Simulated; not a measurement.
Runs of the program on Y2C. Symmetry: R-3m, No. 166, trigonal system. Conventional cell: a = 3.625 Å, b = 3.625 Å, c = 17.964 Å, α = 90.00°, β = 90.00°, γ = 120.00°. Y (site symmetry 3m) has 3 C at 2.49 Å as nearest neighbours. C (site symmetry -3m) has 6 Y at 2.49 Å as nearest neighbours.

```csv
screening (1/Å),share of exact exchange,mesh quality,gap on the mesh (eV),pressure (GPa),largest force (eV/Å)
0.2,0.05,coarse,none,-0.3,0.38
0.2,0.4,not flagged,0.51,0.1,0.38
0.4,0.25,coarse,none,-0.2,0.44
0.2,0.2,coarse,none,0.0,0.37
0.2,0.25,coarse,-,0.1,0.34
0.2,0.15,coarse,none,-0.2,0.38
0.2,0.5,not flagged,0.76,(a),(b)
0.6,0.25,coarse,none,-0.3,0.44
```

Alike in all rows: task single point; level HSE06 form with a typed share of exact exchange; potentials or basis built-in PAW; no spin polarisation; cell as given; k mesh 5 × 5 × 5; cutoff (eV) 420; smearing fermi-dirac 0.05 eV.

Question: Fill in the values left out.

Answer: (a) -0.1; (b) 0.45.

Caveats: some runs use coarse meshes; the PAW data sets come from PBE, with cores solved anew for the run's functional, which leaves a small shift of forces and pressure; the thresholds are loose for stress; odd divisions of the mesh miss points on the zone boundary, where band edges often lie, so the gap on the mesh can be too wide (some runs).

A k mesh can miss the band edges, and the runs leave out spin-orbit coupling on Y.

A gap of «none» marks a metal or a gap under the smearing width.

Cost: 8 timed runs behind this (inputs of 3 atoms) needed 47 to 75 s of wall time each (median 65 s), on 2 threads of Intel Xeon at 2.7 GHz. Launch command: `dft run input.yaml --threads 2 --pin off --max-ram 5632MiB --backend cpu --events-out ev --progress --plain --runs-dir out`. The hosts were shared with other jobs. The program was a development build.
